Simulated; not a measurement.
Crystal: Co3Mo.

```
Mo Co
1.0
     5.12450    0.00000    0.00000
    -2.56225    4.43795    0.00000
     0.00000    0.00000    4.11250
Mo Co
2 6
Cartesian
  2.5623 1.4793 3.0844
  0.0000 2.9586 1.0281
  1.3116 3.7159 3.0844
  3.8739 0.7221 1.0281
  0.0000 1.4441 3.0844
  1.2506 0.7221 1.0281
  -1.3116 3.7159 3.0844
  2.5622 2.9938 1.0281
```

Base run:

| Item | Value |
| --- | --- |
| Program | unnamed code |
| Functional | PBEsol |
| Potentials or basis | built-in PAW |
| Cutoff | 420 eV (not typed: the program's choice for these potentials) |
| k mesh | 6 × 6 × 7 |
| Occupations | fermi-dirac, width 0.05 eV |
| Spin | no spin polarisation |

Its results: band gap on the k mesh none (metal or under the smearing width); pressure -14.4 GPa; largest force 0.114 eV/Å.

Task: The run is repeated on the same cell with these changes: spin from no spin polarisation to collinear spin, random start. What comes out?

Result: Band gap on the k mesh none (metal or under the smearing width); pressure -13.8 GPa; net moment -1.87 μB per cell; site moments Mo +0.16; Co -0.40 μB; largest force 0.073 eV/Å.

Caveats: the PAW data sets come from PBE, with cores solved anew for the run's functional, which leaves a small shift of forces and pressure; the starting moments weren't kept (some runs).

Timing: of two timed runs behind this (PBEsol single point; inputs of 8 atoms), the shorter took 4 s of wall time and the longer 1.8 min, on 4 threads of Arm Neoverse V2. Launch command: `dft run input.yaml --threads 4 --pin off --max-ram 11264MiB --backend cpu --events-out ev --progress --plain --runs-dir out`. The hosts were shared, and the program was a development build.
